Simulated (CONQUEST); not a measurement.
Runs of CONQUEST 1.3 on Cu2WS4. Symmetry: P-42m, No. 111, tetragonal system. The conventional cell has a = 5.414 Å, b = 5.414 Å, c = 5.484 Å, α = 90.00°, β = 90.00°, γ = 90.00°. W (site symmetry -42m) is surrounded by 4 S at 2.23 Å. Cu (site symmetry 222) is surrounded by 4 S at 2.31 Å. S (site symmetry m) has 1 W at 2.23 Å and 2 Cu at 2.31 Å as nearest neighbours. The cell comes from a database or a generator and needn't be the stable form of this composition.

```csv
task,level,potentials or basis,spin,cell,k mesh,smearing,other keys,gap on the mesh (eV),pressure (GPa),moment (μB),largest force (eV/Å)
single point,LDA,"PseudoDojo NC LDA, SZP, grid cutoff 100 Ha",off,"atoms moved at random, drawn with an rms of 0.15 Å",4 × 4 × 4,fermi-dirac 0.05 eV,-,1.23,1.6,-,5.47
band structure,LDA,"PseudoDojo NC LDA, DZP, grid cutoff 150 Ha","collinear, antiferromagnetic start",edges of the box strained at random at fixed volume,4 × 4 × 4,methfessel-paxton of order 1 0.2 eV,-,-,-,0.00,-
single point,B86bPBE,"PseudoDojo NC PBE, DZ, grid cutoff 100 Ha",off,as given,4 × 4 × 4,methfessel-paxton of order 2 0.1 eV,-,1.44,9.6,-,1.89
density of states,WC,"PseudoDojo NC PBEsol, DZP, grid cutoff 150 Ha",off,"atoms moved at random, drawn with an rms of 0.15 Å",4 × 4 × 4,fermi-dirac 0.027 eV,General.NeutralAtom = F; SC.KerkerPreCondition = T,1.21,-,-,-
single point,OLYP,"PseudoDojo NC PBE, DZP, grid cutoff 120 Ha",off,volume scaled by 0.92,3 × 3 × 3,fermi-dirac 0.05 eV,-,1.91,14.2,-,(a)
single point,PBE,"PseudoDojo NC PBE, DZP, grid cutoff 150 Ha",off,"atoms moved at random, drawn with an rms of 0.05 Å",5 × 5 × 5,fermi-dirac 0.05 eV,-,1.45,2.0,-,1.97
single point,LDA,"PseudoDojo NC LDA, DZP, grid cutoff 150 Ha","collinear, antiferromagnetic start",edges of the box strained at random at fixed volume,4 × 4 × 4,methfessel-paxton of order 1 0.2 eV,-,1.33,-2.0,0.00,0.17
single point,PBE,"PseudoDojo NC PBE, DZP, grid cutoff 150 Ha",off,as given,5 × 5 × 5,fermi-dirac 0.05 eV,-,(b),4.1,-,(c)
```

Question: Estimate the missing entries.

Answer: (a) 2.08; (b) 1.56; (c) 0.79.

Caveats: spin-orbit coupling is left out, which moves the levels of the heavy elements; the basis of atomic orbitals isn't converged, which shifts pressures, moduli and gaps; the potentials were made for another functional, which shifts forces and pressure (some runs); an odd mesh through Γ misses points on the zone boundary, where band edges often lie (some runs); the atomic basis is small (some runs); this functional lacks dispersion, which binds the layers, so the pressure and a relaxed spacing across them are unreliable (some runs).

A k mesh can miss the band edges, and the runs leave out spin-orbit coupling on W.

Run times: 8 timed runs behind this took 37 s to 2.9 min of wall time each (median 66 s), on one thread of AMD EPYC 9R45 (Zen 5) or Intel Xeon Platinum 8488C (Sapphire Rapids). Of these: LDA single point, 37 s; B86bPBE single point, 40 s; PBE single point (2 runs), 64 to 69 s each; OLYP single point, 80 s. Launch command of the longest: `OMP_NUM_THREADS=1 Conquest`. Each time covers all that its run computed. The hosts were shared with other jobs.
